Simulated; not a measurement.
Ga: equation of state with PBE

Ga:

```
CELL_PARAMETERS angstrom
3.81696 -2.32663 0.00000
3.81696 2.32663 0.00000
0.00000 0.00000 4.48825
ATOMIC_POSITIONS crystal
Ga 0.66555 0.00969 0.25000
Ga 0.00969 0.66555 0.75000
Ga 0.33445 0.99031 0.75000
Ga 0.99031 0.33445 0.25000
```

This isn't the form of Ga at room conditions, which is orthorhombic.

| Property | Result |
| --- | --- |
| Program | unnamed code |
| Task | equation of state |
| Functional | PBE |
| Potentials or basis | built-in PAW |
| Cutoff | 420 eV |
| Density cutoff | 1680 eV |
| k mesh | 7 × 7 × 6 |
| Occupations | fermi-dirac, width 0.05 eV |
| Spin | no spin polarisation |

```yaml
Equilibrium_volume: "21.16 Å³/atom (rough: see the caveat)"
Bulk_modulus_at_fixed_shape_and_positions: 47 GPa (rough)
```

Energy against volume, from the lowest point:
```csv
volume (Å³/atom),energy (meV/atom)
18.734,52.05
19.132,34.84
19.531,21.57
19.929,11.82
20.328,5.19
20.726,1.36
21.125,0.00
```

All runs of the series together: 44 s on 2 threads of Arm Neoverse V1, on a shared host.

Caveat: the minimum lies near or beyond the end of the volumes run; the cell was scaled at fixed shape and fractional positions, which overstates the stiffness of a crystal with free parameters, most of all of layers and chains.
